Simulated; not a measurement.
# WSeS: relaxation of cell and atoms with LDA

Aim: the relaxation of cell and atoms of WSeS with LDA.

Program: an electronic-structure code. These are calculated values, not measurements. Logs are shortened: lines on timing, memory, paths and dates and some standing lists are left out, and cuts for length are marked.

### Step 1. The structure

The cell holds a slab with vacuum, 6 atoms: a = 3.248 Å, b = 3.248 Å, c = 22.773 Å, α = 90.00°, β = 90.00°, γ = 120.00°.

### Step 2. Relaxation of cell and atoms, LDA

Contents of input.yaml:

```yaml
crystal:
  lattice:
    - [3.2478306547, 0.0, 0.0]
    - [-1.6239153274, 2.8127038542, 0.0]
    - [0.0, 0.0, 22.77338267]
  atoms:
    - { symbol: W, position: [0.3333333333, 0.6666666667, 0.4513228] }
    - { symbol: W, position: [0.0, 0.0, 0.15054715] }
    - { symbol: Se, position: [0.0, 0.0, 0.37720394] }
    - { symbol: Se, position: [0.0, 0.0, 0.52538137] }
    - { symbol: S, position: [0.3333333333, 0.6666666667, 0.21810246] }
    - { symbol: S, position: [0.3333333333, 0.6666666667, 0.08304627] }
hamiltonian:
  xc: lda
  pseudopotentials: { kind: paw }
kpoints:
  mp_grid: { grid: [9, 9, 2] }
scf:
  occupations: { method: fermi_dirac, width: 0.05 }
output:
  forces: true
  stress: true
  eigenvalues: true
relax:
  f_tol: 0.01
  max_steps: 40
  cell: { stress_tol: 0.05 }
```

Potentials or basis: built-in PAW.

Run with:

```sh
dft run input.yaml --threads 2 --pin off --max-ram 5632MiB --backend cpu --events-out ev --progress --plain --runs-dir out
```

The log of the run:

```text
Warning: RAYON_NUM_THREADS=2 ignored (pool sized by the plan → 2); use --threads N
Engine: dft, aarch64-unknown-linux-gnu
Pseudopotentials: kind: paw
Pseudopotential: W, paw, valence charge 14, recommended cutoff 420 eV (normal), W.paw
Pseudopotential: Se, paw, valence charge 16, recommended cutoff 420 eV (normal), Se.paw
Pseudopotential: S, paw, valence charge 6, recommended cutoff 420 eV (normal), S.paw
Functional definition: SPW92
  exchange = slater_x
  correlation = pw_c
Crystal: 6 atoms, lattice volume = 208.039 Å³
Basis set: ecut = 420 eV, 4157 PW (Γ)
Bands: 44, of which v1, the nominal top of the filled ones, is band 36 counted from 1 (35 counted from 0)
Symmetry: 6 space group operations
Space group: P3m1 (ITA 156), of the structure as read, at distance tolerance 5.9e-5 Å
k-points: 24 of 162 (time reversal used)
Non-local potential: W, projectors of the file, l = 0: 3, l = 1: 2, l = 2: 2, l = 3: 1
Non-local potential: Se, projectors of the file, l = 0: 2, l = 1: 2, l = 2: 3, l = 3: 1
Non-local potential: S, projectors of the file, l = 0: 2, l = 1: 2, l = 2: 2
PAW form: soft (Blöchl's): semilocal exchange-correlation on the pseudo side does not see the compensation charge
PAW frozen core: W, regenerated for the run's functional, and the local potential with it (the file was generated under x = pbe(κ = 0.804, μ = 0.2195149727645171), c = pbe(β = 0.06672455060314922))
PAW frozen core: Se, regenerated for the run's functional, and the local potential with it (the file was generated under x = pbe(κ = 0.804, μ = 0.2195149727645171), c = pbe(β = 0.06672455060314922))
PAW frozen core: S, regenerated for the run's functional, and the local potential with it (the file was generated under x = pbe(κ = 0.804, μ = 0.2195149727645171), c = pbe(β = 0.06672455060314922))
PAW one-centre angular grid: W, 590 points (default); XC on 64 Gauss nodes
PAW one-centre angular grid: Se, 590 points (default); XC on 64 Gauss nodes
PAW one-centre angular grid: S, 110 points (default); XC on 64 Gauss nodes
Initial density: superposition of atomic densities (neutral atoms: chi_scale 0, normalization atom), corrected by the library's trained network
Initial wavefunctions: pseudopotential atomic-orbital guess
Functional: x = slater, c = lda
SCF iter   1: F=—  HF=-32769.582073 eV  |F-HF|=—  |Δ(HF+E_count)|=         —  Δρ=6.68e-3  dr2=1.72e-1  ethr=1.77e-3  ⟨swp⟩=9.0  Hψ=4687  notcnv=0
preconditioner: auto → Resta (q_TF=auto, 2.286 Å⁻¹)  ε∞=4.4  [insulator: Δε(μ)=0.778 eV  Ē_g=8.391 eV  σ=0.050 eV  W_gap=1.00  n_scr=34 (ndim 8)  ℏωp=15.4 eV  f_vac=0.434  D(μ)=0.00/eV (n_scr^D=0)  ε∞_Penn≈4.4  vacuum switching on, ρ_ref=5.1e-3 e/Å³]
SCF iter   2: F=—  HF=-32769.563681 eV  |F-HF|=—  |Δ(HF+E_count)|=   1.84e-2  Δρ=3.27e-3  dr2=2.39e-2  ethr=2.39e-4  ⟨swp⟩=3.0  Hψ=1873  notcnv=0  defer=44
SCF iter   3: F=—  HF=-32769.561324 eV  |F-HF|=—  |Δ(HF+E_count)|=   2.36e-3  Δρ=1.78e-3  dr2=3.28e-3  ethr=3.32e-5  ⟨swp⟩=2.0  Hψ=1355  notcnv=0  defer=44
SCF iter   4: F=—  HF=-32769.561890 eV  |F-HF|=—  |Δ(HF+E_count)|=   5.66e-4  Δρ=4.90e-4  dr2=1.82e-3  ethr=4.55e-6  ⟨swp⟩=2.2  Hψ=1448  notcnv=0  defer=44
SCF iter   5: F=—  HF=-32769.561731 eV  |F-HF|=—  |Δ(HF+E_count)|=   1.58e-4  Δρ=1.30e-4  dr2=6.70e-5  ethr=2.52e-6  ⟨swp⟩=2.0  Hψ=1214  notcnv=0  defer=44
SCF iter   6: F=—  HF=-32769.561647 eV  |F-HF|=—  |Δ(HF+E_count)|=   8.47e-5  Δρ=7.41e-5  dr2=4.95e-5  ethr=9.31e-8  ⟨swp⟩=2.5  Hψ=1744  notcnv=0  defer=44
SCF iter   7: F=—  HF=-32769.561642 eV  |F-HF|=—  |Δ(HF+E_count)|=   4.50e-6  Δρ=3.81e-5  dr2=4.98e-6  ethr=6.88e-8  ⟨swp⟩=2.0  Hψ=1230  notcnv=0  defer=44
[... 107 lines left out ...]
SCF 8 converged in 5 iterations: F = -32769.694962 eV  dr2 = 3.73e-8
relax step   8: F+E_penalty+E_count = -32769.69496156 eV  Δ(F+E_penalty+E_count) = -7.381e-5 eV  max|allowed force component| = 8.771e-4 eV/Å  Δτ_max = 0.0032 Å  P = -0.001 GPa  Ω = 192.354 Å³  energy of the carried Pulay correction = +1.724e-3 eV  (5 SCF iters, dr2 threshold 1.07e-7 eV, accepted)
Initial wavefunctions: pseudopotential atomic-orbital guess (no wavefunctions were taken with the density)
iter 1 solved again at ethr=1.76e-7 eV; its pass at ethr=3.10e-3 eV (dr2=1.26e-4 eV) is discarded
SCF iter   1: F=—  HF=-32769.693459 eV  |F-HF|=—  |Δ(HF+E_count)|=         —  Δρ=7.25e-5  dr2=1.39e-6  ethr=1.76e-7  ⟨swp⟩=4.5  Hψ=8208  notcnv=0
preconditioner: auto → Resta (q_TF=auto, 2.316 Å⁻¹)  ε∞=4.4  [insulator: Δε(μ)=1.061 eV  Ē_g=8.704 eV  σ=0.050 eV  W_gap=1.00  n_scr=34 (ndim 8)  ℏωp=16.1 eV  f_vac=0.427  D(μ)=0.00/eV (n_scr^D=0)  ε∞_Penn≈4.4  vacuum switching on, ρ_ref=5.5e-3 e/Å³]
SCF iter   2: F=—  HF=-32769.693345 eV  |F-HF|=—  |Δ(HF+E_count)|=   1.14e-4  Δρ=3.83e-5  dr2=4.72e-7  ethr=1.93e-9  ⟨swp⟩=2.6  Hψ=1945  notcnv=0
SCF iter   3: F=—  HF=-32769.693346 eV  |F-HF|=—  |Δ(HF+E_count)|=   6.61e-8  Δρ=1.09e-5  dr2=1.07e-7  ethr=6.56e-10  ⟨swp⟩=2.0  Hψ=1573  notcnv=0
SCF iter   4: F=—  HF=-32769.693346 eV  |F-HF|=—  |Δ(HF+E_count)|=   7.89e-9  Δρ=3.04e-6  dr2=3.13e-8  ethr=1.48e-10  ⟨swp⟩=2.8  Hψ=1923  notcnv=0
SCF iter   5: F=—  HF=-32769.693346 eV  |F-HF|=—  |Δ(HF+E_count)|=   3.70e-9  Δρ=6.20e-7  dr2=8.99e-10  ethr=4.35e-11  ⟨swp⟩=2.1  Hψ=1262  notcnv=0
SCF iter   6: F=—  HF=-32769.693346 eV  |F-HF|=—  |Δ(HF+E_count)|=  3.64e-11  Δρ=2.31e-7  dr2=8.24e-10  ethr=1.25e-12  ⟨swp⟩=2.5  Hψ=1554  notcnv=0
SCF iter   7: F=-32769.693346 eV  HF=-32769.693346 eV  |F-HF|=0.00e0  |Δ(HF+E_count)|=  3.64e-11  Δρ=9.10e-8  dr2=4.17e-11  ethr=1.00e-12  ⟨swp⟩=6.1  Hψ=4894  notcnv=0
SCF 9 converged in 7 iterations: F = -32769.693346 eV  dr2 = 4.17e-11
relax step   9: F+E_penalty+E_count = -32769.69334552 eV  Δ(F+E_penalty+E_count) = +1.616e-3 eV  max|allowed force component| = 5.639e-4 eV/Å  Δτ_max = 0.0000 Å  P = -0.003 GPa  Ω = 192.354 Å³  stress off target by 3.81e-3 GPa  SCF on the basis re-selected at this cell (its energy is not comparable with the rows above)  (7 SCF iters)
basis re-selected at this cell: Δ(F+E_penalty+E_count) = +1.616e-3 eV, ΔP = -0.002 GPa vs the last step (what re-selecting the basis moved, of the pressure what is left beyond the Pulay correction that the steps carried, after the strain that the cell walked since its last selection, with what the two solves' SCF thresholds leave and, on support functions, any second-order correction that the steps lacked; it is no measure of the basis error at this ecutwfc). The dense FFT grid was sized anew with the basis: this SCF ran on 24×24×150 points, the steps before it on 24×24×160, so part of this shift can come from that change (see relax.cell in the input reference). This SCF's stress stands 3.81e-3 GPa from its target on what of the cell is left free (relax.cell.stress_tol is 5.00e-2 GPa) and its largest allowed force component is 5.64e-4 eV/Å (relax.f_tol is 1.00e-2 eV/Å): within both
SCF converged after 7 iterations
Free energy (F): -32769.693346 eV
Harris-Foulkes:  -32769.693346 eV  (|F-HF|=0.00e0)
Internal energy: -32769.693344 eV  (E = F + TS)
E sigma→0 (E₀):  -32769.693345 eV
Entropy (-TS):   -0.000002 eV (-0.000 meV/atom)
Fermi energy:    5.409746 eV
--- Per-component energies (eV) ---
  E_band       = -1564.904214
  E_kinetic    = 1363.394820
  E_local      = -53311.942166  (includes V_loc(G=0)·N_el)
  E_nonlocal   = -1105.681565
  E_hartree    = 26095.317955
  E_xc         = -934.006688
  E_vxc        = -855.781373  (∫ρ·V_xc dr)
  E_paw        = -21411.464598  (= ΣΔE_a)
  E_vpaw       = 154.471283  (= ΣTr[D̂ρ^β])
  E_aug_tail   = -0.001345  (compensation charges beyond the density's cutoff)
  E_ewald      = 16529.382818
  E_core_change = 5.307425  (= ΣΔE_core)
  E_smearing   = -0.000002  (= −TS)
  E_closure    = 0.000000  (closes the sum)
  Σ components = -32769.693346   (vs F -32769.693346, Δ=0.00e0)
--- Forces (eV/Å), atoms counted from 1 ---
  atom   1  W      0.00000000    -0.00000000     0.00014958
  atom   2  W     -0.00000000     0.00000000     0.00037478
  atom   3  Se    -0.00000000     0.00000000    -0.00050916
  atom   4  Se    -0.00000000     0.00000000    -0.00018948
  atom   5  S      0.00000000    -0.00000000     0.00000038
  atom   6  S      0.00000000     0.00000000     0.00050242
  max |Σ_I F_I| component: 3.29e-4 eV/Å
--- Stress (GPa, compression-positive) ---
       -0.002371       0.000000      -0.000000
        0.000000      -0.002371       0.000000
       -0.000000       0.000000      -0.003805
  P = ⅓ Tr σ = -0.0028 GPa (-0.028 kbar)
--- Band table (eV; the first three rows and the last of 24) ---
  k-point 0: bands = ["-69.6374", "-68.8861", "-42.7842", "-42.7842", "-42.7764", "-42.7764", "-42.7581", "-42.7581", "-42.7481", "-42.7462", "-42.7462", "-42.7344", "-33.9183", "-33.7676", "-33.7676", "-33.2480", "-32.9969", "-32.9969", "-10.5707", "-10.3115", "-9.0895", "-8.7282", "-2.3146", "-1.5637", "1.2369", "1.2369", "1.6852", "2.5148", "2.5148", "2.6798", "2.6798", "2.9270", "3.9177", "3.9177", "4.0514", "4.8499", "7.1232", "7.1232", "7.3752", "7.3752", "8.2013", "8.2013", "8.3480", "8.3480"]
  k-point 1: bands = ["-69.6374", "-68.8861", "-42.7842", "-42.7842", "-42.7764", "-42.7764", "-42.7581", "-42.7581", "-42.7481", "-42.7462", "-42.7462", "-42.7344", "-33.9184", "-33.7676", "-33.7676", "-33.2480", "-32.9969", "-32.9969", "-10.5707", "-10.3116", "-9.0895", "-8.7282", "-2.3146", "-1.5637", "1.2369", "1.2369", "1.6852", "2.5148", "2.5148", "2.6798", "2.6798", "2.9270", "3.9177", "3.9177", "4.0514", "4.8499", "7.1232", "7.1232", "7.3752", "7.3752", "8.2013", "8.2013", "8.3480", "8.3480"]
  k-point 2: bands = ["-69.6354", "-68.8841", "-42.7842", "-42.7834", "-42.7765", "-42.7757", "-42.7584", "-42.7582", "-42.7477", "-42.7465", "-42.7463", "-42.7340", "-33.9110", "-33.8081", "-33.7770", "-33.2398", "-33.0368", "-33.0061", "-10.3660", "-10.1021", "-8.9805", "-8.6567", "-2.0754", "-1.3067", "0.7493", "1.2973", "1.4382", "2.1006", "2.1248", "2.2130", "2.8890", "3.0219", "3.5793", "3.8269", "4.0468", "4.5884", "6.9844", "7.0298", "7.1854", "7.4960", "7.5816", "7.8258", "8.0867", "8.5215"]
  k-point 23: bands = ["-69.6184", "-68.8672", "-42.7813", "-42.7801", "-42.7733", "-42.7724", "-42.7604", "-42.7596", "-42.7485", "-42.7478", "-42.7446", "-42.7308", "-34.0215", "-33.9853", "-33.8474", "-33.2455", "-33.2111", "-33.1682", "-8.0834", "-7.9280", "-7.6360", "-7.6021", "-1.6113", "-1.1764", "-0.8609", "-0.6891", "-0.2882", "0.2822", "0.3196", "0.8303", "1.2905", "1.3137", "2.0658", "2.3702", "4.1915", "4.8725", "5.9330", "6.9175", "7.2081", "7.9223", "8.2952", "8.5860", "9.7208", "10.1998"]
--- Relaxed structure (8 steps of the walk, 7 accepted, 1 SCFs on fresh bases) ---
  F+E_penalty+E_count = -32769.69334552 eV   max|allowed force component| = 5.639e-4 eV/Å   (the final SCF, on the basis selected at the relaxed cell)
  cell:  # Å, volume = 192.3538 Å³
    - [3.185080618557274, 2.8309686795891365e-11, -1.407529878322031e-33]
    - [-1.5925403093031543, 2.758360728757898, -2.760903955174895e-35]
    - [-9.86942360794004e-33, -5.921654164764025e-33, 21.89420435707501]
  atoms:
    - { symbol: W, position: [0.3333333333333333, 0.6666666666666665, 0.4434141547962688] }
    - { symbol: W, position: [-2.420419236168624e-33, -3.7007434155248937e-17, 0.15845204084337808] }
    - { symbol: Se, position: [-1.55403486570867e-33, -3.7007434155248937e-17, 0.36611635300449613] }
    - { symbol: Se, position: [-9.096760532078029e-34, -3.7007434155248937e-17, 0.5205631945511748] }
    - { symbol: S, position: [0.3333333333333333, 0.6666666666666665, 0.2288767700937509] }
    - { symbol: S, position: [0.3333333333333333, 0.6666666666666665, 0.08818147671093089] }
```

Run time: 91 s. Hardware: 2 threads of Arm Neoverse V2, shared host; peak memory 0.54 GiB.

What came out:

```
Free energy                            : -32769.6933 eV
Relaxed volume                         : 32.06 Å³/atom
Relaxed cell                           : a = 3.185 Å, b = 3.185 Å, c = 21.894 Å, α = 90.00°, β = 90.00°, γ = 120.00°
Space group after relaxing (to 0.05 Å) : P3m1 (No. 156)
Energy gained by relaxing              : 22.0 meV/atom
Ionic steps                            : 8
Band gap on the k mesh                 : 1.06 eV, direct
```

The path:
```csv
step,energy change (eV),largest force (eV/Å),volume (Å³)
1,0.0000,0.3979,208.04
2,-0.1079,0.1620,198.58
3,-0.1272,0.0590,194.62
4,-0.1296,0.0511,194.07
5,-0.1331,0.0134,192.71
6,-0.1332,0.0413,192.31
7,-0.1333,0.0010,192.35
8,-0.1317,0.0005,192.35
```

Final structure:
```yaml
crystal:
  lattice:
    - [3.18508, 0.00000, 0.00000]
    - [-1.59254, 2.75836, 0.00000]
    - [0.00000, 0.00000, 21.89420]
  atoms:
    - { symbol: W, position: [0.33333, 0.66667, 0.44341] }
    - { symbol: W, position: [0.00000, 0.00000, 0.15845] }
    - { symbol: Se, position: [0.00000, 0.00000, 0.36612] }
    - { symbol: Se, position: [0.00000, 0.00000, 0.52056] }
    - { symbol: S, position: [0.33333, 0.66667, 0.22888] }
    - { symbol: S, position: [0.33333, 0.66667, 0.08818] }
```

Levels at points of the mesh, in eV from the valence-band top:
| k point | band 32 | band 33 | band 34 | band 35 | band 36 | band 37 | band 38 | band 39 | band 40 | band 41 |
| --- | --- | --- | --- | --- | --- | --- | --- | --- | --- | --- |
| (0.00, 0.00, 0.00) | -1.95 | -0.95 | -0.95 | -0.82 | -0.02 | 2.25 | 2.25 | 2.50 | 2.50 | 3.33 |
| (0.00, 0.00, -0.50) | -1.95 | -0.95 | -0.95 | -0.82 | -0.02 | 2.25 | 2.25 | 2.50 | 2.50 | 3.33 |

Caveat: odd divisions of the mesh miss points on the zone boundary, where band edges often lie, so the gap on the mesh can be too wide; the plane-wave basis is chosen anew once the cell has moved, so the energies of steps on either side of that aren't comparable; spin-orbit coupling is left out, which moves the levels of the heavy elements; the PAW data sets come from PBE, with cores solved anew for the run's functional, which leaves a small shift of forces and pressure; without dispersion, layers of such crystals drift apart on relaxing, which shifts levels and gaps; volumes and pressures include the vacuum.
